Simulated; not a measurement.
# Au: field gradients at two levels of theory

Cell: an entry of the Crystallography Open Database (COD), whose atoms a relaxation with PBE at fixed cell left in place.

```yaml
crystal:
  lattice:
    - [2.90000, 0.00000, 0.00000]
    - [-1.45000, 2.51147, 0.00000]
    - [0.00000, 0.00000, 4.88000]
  atoms:
    - { symbol: Au, position: [0.33333, 0.66667, 0.75000] }
    - { symbol: Au, position: [0.66667, 0.33333, 0.25000] }
```

Sites (sets of like atoms) are named by element and the number of their first atom in this list.

First run. Level of theory: DFT, PBE, plane waves and PAW, scalar-relativistic, 420 eV cutoff, Γ-centred 18×18×10 k-points, Fermi–Dirac smearing 0.05 eV.

```json
{"site": "Au", "atom": "1", "V_zz (10²¹ V/m²)": "1.14", "η": "0.00"}
```

Second run. The same atoms and settings, except that the functional is r2SCAN and the cutoff is 500 eV.

Q: What does the second run give?

A: 

```
site  atom  V_zz     η  change of V_zz
  Au     1  1.21  0.00           +0.07
```

The largest change of V_zz is on Au, from 1.14 to 1.21.

With no gap above 0.1 eV, as in a metal, the gradients can converge slowly in k. Spin–orbit coupling is left out, which by the program's warning shifts gradients at and beside heavy atoms such as Au by some per cent, and by up to a factor of two.
For the second run: With these PAW files V_zz is typically within 2 to 3 % of all-electron values, but misses above 10 % occur on Au.

Timing: of two timed runs behind this (inputs of 2 atoms), the shorter took 12 s of wall time and the longer 25 s, on one thread of Arm Neoverse V1. Launch command: `dft run input.yaml --threads 1 --pin off --max-ram 3072MiB --backend cpu --events-out ev --progress --plain --runs-dir out`. The hosts were shared, so the times are rough. The program was a development build.
